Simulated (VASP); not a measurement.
# HfSi (Pnma) in VASP: further runs

The runs below take HfSi through relaxation of cell and atoms, with PBE.

Everything below comes from runs of VASP 6.6.1. Logs are shortened: lines on timing, memory, paths and dates and some standing lists are left out, and cuts for length are marked.

## 1. The crystal as given

Symmetry: Pnma, No. 62, orthorhombic system. The conventional cell has a = 6.889 Å, b = 3.772 Å, c = 5.223 Å, α = 90.00°, β = 90.00°, γ = 90.00°. Around Hf (site symmetry m) lie 7 Si at 2.71 to 2.82 Å. Around Si (site symmetry m) lie 2 Si at 2.39 Å and 4 Hf at 2.71 to 2.73 Å.

## 2. Relaxation of cell and atoms, PBE

Input file INCAR:

```
SYSTEM = HfSi
ALGO = Normal ; EDIFF = 1E-6
EDIFFG = -0.01 ; ENCUT = 520
GGA = PE ; IBRION = 2
ISIF = 3 ; ISMEAR = 0
KPAR = 4 ; LASPH = .TRUE.
LCHARG = .FALSE. ; LREAL = .FALSE.
LWAVE = .FALSE. ; NELM = 120
NSW = 90 ; PREC = Accurate
SIGMA = 0.1
```

Input file KPOINTS:

```
k-points
0
G
  5 8 6
  0 0 0
```

Input file POSCAR:

```
HfSi
1.0
    6.8890000000      0.0000000000      0.0000000000
    0.0000000000      3.7720000000      0.0000000000
    0.0000000000      0.0000000000      5.2230000000
Hf Si
4 4
Direct
    0.1780000000      0.2500000000      0.1240000000
    0.3220000000      0.7500000000      0.6240000000
    0.6780000000      0.2500000000      0.3760000000
    0.8220000000      0.7500000000      0.8760000000
    0.0400000000      0.2500000000      0.6300000000
    0.4600000000      0.7500000000      0.1300000000
    0.5400000000      0.2500000000      0.8700000000
    0.9600000000      0.7500000000      0.3700000000
```

Potentials or basis: VASP PAW PBE potentials, release 64 (Hf_pv, Si).

The run is started by

```console
cat potpaw_PBE.64/Hf_pv/POTCAR potpaw_PBE.64/Si/POTCAR > POTCAR
mpirun -np 4 vasp_std > vasp.out
```

OUTCAR:

```text
SYSTEM = HfSi
   EDIFF = 1E-6
   EDIFFG = -0.01
   ENCUT = 520
   GGA = PE
   IBRION = 2
   ISIF = 3
   ISMEAR = 0
   LASPH = .TRUE.
   LREAL = .FALSE.
   NELM = 120
   NSW = 90
   PREC = Accurate

 ion  position               nearest neighbor table
   1  0.178  0.250  0.124-   6 2.71   6 2.71   8 2.73   8 2.73   5 2.75   5 2.81   7 2.82   4 3.35
                             4 3.35   2 3.37   2 3.37   2 3.37   2 3.37   3 3.69   3 3.69
   2  0.322  0.750  0.624-   5 2.71   5 2.71   7 2.73   7 2.73   6 2.75   6 2.81   8 2.82   3 3.35
                             3 3.35   1 3.37   1 3.37   1 3.37   1 3.37   4 3.69   4 3.69
   3  0.678  0.250  0.376-   8 2.71   8 2.71   6 2.73   6 2.73   7 2.75   7 2.81   5 2.82   2 3.35
                             2 3.35   4 3.37   4 3.37   4 3.37   4 3.37   1 3.69   1 3.69
   4  0.822  0.750  0.876-   7 2.71   7 2.71   5 2.73   5 2.73   8 2.75   8 2.81   6 2.82   1 3.35
                             1 3.35   3 3.37   3 3.37   3 3.37   3 3.37   2 3.69   2 3.69
   5  0.040  0.250  0.630-   8 2.39   8 2.39   2 2.71   2 2.71   4 2.73   4 2.73   1 2.75   1 2.81
                             3 2.82
   6  0.460  0.750  0.130-   7 2.39   7 2.39   1 2.71   1 2.71   3 2.73   3 2.73   2 2.75   2 2.81
                             4 2.82
   7  0.540  0.250  0.870-   6 2.39   6 2.39   4 2.71   4 2.71   2 2.73   2 2.73   3 2.75   3 2.81
                             1 2.82
   8  0.960  0.750  0.370-   5 2.39   5 2.39   3 2.71   3 2.71   1 2.73   1 2.73   4 2.75   4 2.81
                             2 2.82

  LATTYP: Found a simple orthorhombic cell.
 ALAT       =     3.7720000000
 B/A-ratio  =     1.3846765642
 C/A-ratio  =     1.8263520679

  Lattice vectors:

 A1 = (   0.0000000000,   3.7720000000,   0.0000000000)
 A2 = (   0.0000000000,   0.0000000000,   5.2230000000)
 A3 = (   6.8890000000,   0.0000000000,   0.0000000000)

Analysis of symmetry for initial positions (statically):
=====================================================================
 Subroutine PRICEL returns:
 Original cell was already a primitive cell.

 Routine SETGRP: Setting up the symmetry group for a
 simple orthorhombic supercell.

 Subroutine GETGRP returns: Found  8 space group operations
 (whereof  2 operations were pure point group operations)
 out of a pool of  8 trial point group operations.

The static configuration has the point symmetry S_2 .
 The point group associated with its full space group is D_2h.

Analysis of symmetry for dynamics (positions and initial velocities):
=====================================================================
 Subroutine PRICEL returns:
 Original cell was already a primitive cell.

 Routine SETGRP: Setting up the symmetry group for a
 simple orthorhombic supercell.

 Subroutine GETGRP returns: Found  8 space group operations
 (whereof  2 operations were pure point group operations)
 out of a pool of  8 trial point group operations.

The dynamic configuration has the point symmetry S_2 .
 The point group associated with its full space group is D_2h.

 Subroutine INISYM returns: Found  8 space group operations
 (whereof  2 operations are pure point group operations),
 and found     1 'primitive' translations

----------------------------------------------------------------------------------------

                                     Primitive cell

  volume of cell :     135.7213

  direct lattice vectors                    reciprocal lattice vectors
     6.889000000  0.000000000  0.000000000     0.145158949  0.000000000  0.000000000
     0.000000000  3.772000000  0.000000000     0.000000000  0.265111347  0.000000000
     0.000000000  0.000000000  5.223000000     0.000000000  0.000000000  0.191460846

  length of vectors
     6.889000000  3.772000000  5.223000000     0.145158949  0.265111347  0.191460846

  position of ions in fractional coordinates (direct lattice)
     0.178000000  0.250000000  0.124000000
     0.322000000  0.750000000  0.624000000
     0.678000000  0.250000000  0.376000000
     0.822000000  0.750000000  0.876000000
     0.040000000  0.250000000  0.630000000
     0.460000000  0.750000000  0.130000000
     0.540000000  0.250000000  0.870000000
     0.960000000  0.750000000  0.370000000

  ion indices of the primitive-cell ions
   primitive index   ion index
                 1           1
                 2           2
                 3           3
                 4           4
[... 32 lines left out ...]
            Coordinates               Weight
  0.000000  0.000000  0.000000      1.000000
  0.200000  0.000000  0.000000      2.000000
  0.400000  0.000000  0.000000      2.000000
  0.000000  0.125000  0.000000      2.000000
  0.200000  0.125000  0.000000      4.000000
  0.400000  0.125000  0.000000      4.000000
[... 16 lines left out ...]
  0.200000  0.250000  0.166667      8.000000
  0.400000  0.250000  0.166667      8.000000
 [... further k-points ...]
   k-points           NKPTS =     60   k-points in BZ     NKDIM =     60   number of bands    NBANDS=     33
   number of dos      NEDOS =    301   number of ions     NIONS =      8
   total plane-waves  NPLWV =  60480
   dimension x,y,z NGX =    54 NGY =   28 NGZ =   40
   dimension x,y,z NGXF=   108 NGYF=   56 NGZF=   80
   ions per type =               4   4
   NGX,Y,Z   is equivalent  to a cutoff of  13.03, 12.34, 12.73 a.u.
   NGXF,Y,Z  is equivalent  to a cutoff of  26.06, 24.68, 25.46 a.u.
 SYSTEM =  HfSi
   PREC   = accura    normal or accurate (medium, high low for compatibility)
   ISTART =      0    job   : 0-new  1-cont  2-samecut
   ICHARG =      2    charge: 1-file 2-atom 10-const
   ISPIN  =      1    spin polarized calculation?
   LNONCOLLINEAR =      F non collinear calculations
   LSORBIT =      F    spin-orbit coupling
   LASPH  =      T    aspherical Exc in radial PAW
   ENCUT  =  520.0 eV  38.22 Ry    6.18 a.u.  12.81  7.01  9.71*2*pi/ulx,y,z
   NELM   =    120;   NELMIN=  2; NELMDL= -5     # of ELM steps
   EDIFF  = 0.1E-05   stopping-criterion for ELM
   LREAL  =      F    real-space projection
   EDIFFG = -.1E-01   stopping-criterion for IOM
   NSW    =     90    number of steps for IOM
   IBRION =      2    ionic relax: 0-MD 1-quasi-New 2-CG
   NFREE  =      1    steps in history (QN), initial steepest desc. (CG)
   ISIF   =      3    stress and relaxation
   ISYM   =      2    0-nonsym 1-usesym 2-fastsym
   POTIM  = 0.5000    time-step for ionic-motion
   TEBEG  =    0.0;   TEEND  =   0.0 temperature during run
   PSTRESS=    0.0 pullay stress
   NELECT =      56.0000    total number of electrons
   NUPDOWN=      -1.0000    fix difference up-down
   EMIN   =  10.00;   EMAX   =-10.00  energy-range for DOS
   EFERMI =   0.00;   METHOD = LEGACY
   ISMEAR =     0;   SIGMA  =   0.10  broadening in eV -4-tet -1-fermi 0-gaus
   EFERMI_NEDOS =   21; number of points for ismear=-14 and -15
   IALGO  =     38    algorithm
   IMIX   =      4    mixing-type and parameters
     AMIX     =   0.40;   BMIX     =  1.00
     AMIX_MAG =   1.60;   BMIX_MAG =  1.00
  volume/ion in A,a.u.               =      16.97       114.49
  Fermi-wavevector in a.u.,A,eV,Ry     =   1.218769  2.303140 20.210078  1.485399
  Thomas-Fermi vector in A             =   2.354044
   LORBIT       =      0    0 simple, 1 ext, 2 COOP (PROOUT), +10 PAW based schemes
   GGA     = PE    functional components
   LHFCALC =     F    Hartree Fock is set to
   AEXX    =    0.0000 exact exchange contribution
   IVDW    =     0    specifies the selected vdW correction
   LEPSILON=     F    determine dielectric tensor
   LRPA    =     F    only Hartree local field effects (RPA)
 conjugate gradient relaxation of ions
 non-spin polarized calculation
 Gauss-broadening in eV      SIGMA  =   0.10
  energy-cutoff  :      520.00
  volume of cell :      135.72
 maximum number of plane-waves:      3702
 NGX is ok and might be reduce to    54
   NGX = 25   NGY = 15   NGZ = 19

--------------------------------------- Ionic step        1  -------------------------------------------

 number of electron      56.0000005 magnetization

 Free energy of the ion-electron system (eV)
  ---------------------------------------------------
  ext. energy  EPLUGINS =         0.00000000
  ---------------------------------------------------
  free energy    TOTEN  =       -67.81918748 eV

  energy without entropy =      -67.80940229  energy(sigma->0) =      -67.81429489

------------------------ aborting loop because EDIFF is reached ----------------------------------------

  FORCE on cell =-STRESS in cart. coord.  units (eV):
  Direction    XX          YY          ZZ          XY          YZ          ZX
  --------------------------------------------------------------------------------------
  -------------------------------------------------------------------------------------
  Total        1.0761648      2.1789632      1.2987301      0.0000000      0.0000000      0.0000000
  in kB       12.7040293     25.7224652     15.3313918      0.0000000      0.0000000      0.0000000
  external PRESSURE =      17.9192954 kB  Pullay stress =       0.0000000 kB
[... 107 lines left out ...]
  FREE ENERGIE OF THE ION-ELECTRON SYSTEM (eV)
  ---------------------------------------------------
  free  energy   TOTEN  =       -67.8996849575 eV

  energy  without entropy=      -67.8894699345  energy(sigma->0) =      -67.89457745

[... ionic steps 4 to 10 ...]

--------------------------------------- Ionic step       11  -------------------------------------------

 number of electron      56.0000005 magnetization

------------------------ aborting loop because EDIFF is reached ----------------------------------------
[... 79 lines left out ...]
--------------------------------------- Ionic step       13  -------------------------------------------

 number of electron      56.0000005 magnetization

 Free energy of the ion-electron system (eV)
  ---------------------------------------------------
  ext. energy  EPLUGINS =         0.00000000
  ---------------------------------------------------
  free energy    TOTEN  =       -67.92557534 eV

  energy without entropy =      -67.91527565  energy(sigma->0) =      -67.92042549

 E-fermi :   7.4429     XC(G=0): -11.5239

 val. band max:        7.4378338744   @ k =   0.0000   0.2500   0.5000
 cond. band min:       7.4472483612   @ k =   0.2000   0.0000   0.1667
 fundamental gap:      0.0094144868
 Fermi energy:         7.4428606965

 k-point     1 :       0.0000    0.0000    0.0000
  band No.  band energies     occupation
      1     -23.2723      2.00000
      2     -23.2696      2.00000
      3     -23.2327      2.00000
      4     -23.1667      2.00000
      5     -23.1577      2.00000
      6     -23.1412      2.00000
[... 853 lines left out ...]
     32       9.4925      0.00000
     33       9.7657      0.00000

 [... further k-points ...]

------------------------ aborting loop because EDIFF is reached ----------------------------------------

  FORCE on cell =-STRESS in cart. coord.  units (eV):
  Direction    XX          YY          ZZ          XY          YZ          ZX
  --------------------------------------------------------------------------------------
  -------------------------------------------------------------------------------------
  Total        0.0161644      0.0560935      0.0545562      0.0000000      0.0000000      0.0000000
  in kB        0.1888336      0.6552889      0.6373296      0.0000000      0.0000000      0.0000000
  external PRESSURE =       0.4938174 kB  Pullay stress =       0.0000000 kB
[... 23 lines left out ...]
  FREE ENERGIE OF THE ION-ELECTRON SYSTEM (eV)
  ---------------------------------------------------
  free  energy   TOTEN  =       -67.9255753373 eV

  energy  without entropy=      -67.9152756518  energy(sigma->0) =      -67.92042549

 reached required accuracy - stopping structural energy minimisation
```

Run time: 5.3 min. Hardware: 4 MPI ranks of Intel Xeon Platinum 8488C (Sapphire Rapids), shared host; peak memory 0.37 GiB.

What came out:

```yaml
Free_energy: -67.9256 eV
Relaxed_volume: 17.14 Å³/atom
Relaxed_cell: a = 6.898 Å, b = 3.790 Å, c = 5.246 Å, α = 90.00°, β = 90.00°, γ = 90.00°
Space_group_after_relaxing_to_0.05_Å: Pnma (No. 62)
Energy_gained_by_relaxing: 13.3 meV/atom
Ionic_steps: 13
Pressure_after_relaxing: 0.0 GPa
Largest_force_after_relaxing: 0.005 eV/Å
Band_gap_on_the_k_mesh: none (metal or under the smearing width)
```

Forces on the atoms (eV/Å):
```
Hf   0.004  0.000  0.004
Hf  -0.004  0.000  0.004
Hf   0.004  0.000 -0.004
Hf  -0.004  0.000 -0.004
Si  -0.002  0.000  0.001
Si   0.002  0.000  0.001
Si  -0.002  0.000 -0.001
Si   0.002  0.000 -0.001
```

Step by step:
```
step  energy change (eV)  largest force (eV/Å)  pressure (GPa)  volume (Å³)
   1              0.0000                0.8177            1.79       135.72
   2             -0.0782                0.1893           -2.47       139.48
   3             -0.0805                0.2726           -1.88       138.91
   4             -0.0987                0.1368            1.13       136.20
   5             -0.1030                0.1116            0.18       137.01
   6             -0.1057                0.0404            0.04       137.14
   7             -0.1058                0.0292            0.02       137.16
   8             -0.1063                0.0145           -0.03       137.21
   9             -0.1063                0.0150           -0.05       137.23
  10             -0.1063                0.0145           -0.05       137.23
  11             -0.1063                0.0141           -0.04       137.22
  12             -0.1063                0.0142           -0.04       137.23
  13             -0.1064                0.0054            0.05       137.15
```

Final structure:
```xyz
8
Lattice="6.8978 0.0000 0.0000 0.0000 3.7903 0.0000 0.0000 0.0000 5.2457" Properties=species:S:1:pos:R:3 pbc="T T T"
Hf    1.2108    0.9476    0.6604
Hf    2.2381    2.8428    3.2832
Hf    4.6597    0.9476    1.9625
Hf    5.6870    2.8428    4.5853
Si    0.2966    0.9476    3.3570
Si    3.1523    2.8428    0.7341
Si    3.7455    0.9476    4.5115
Si    6.6012    2.8428    1.8887
```

(Continued in part 2 of 2.)
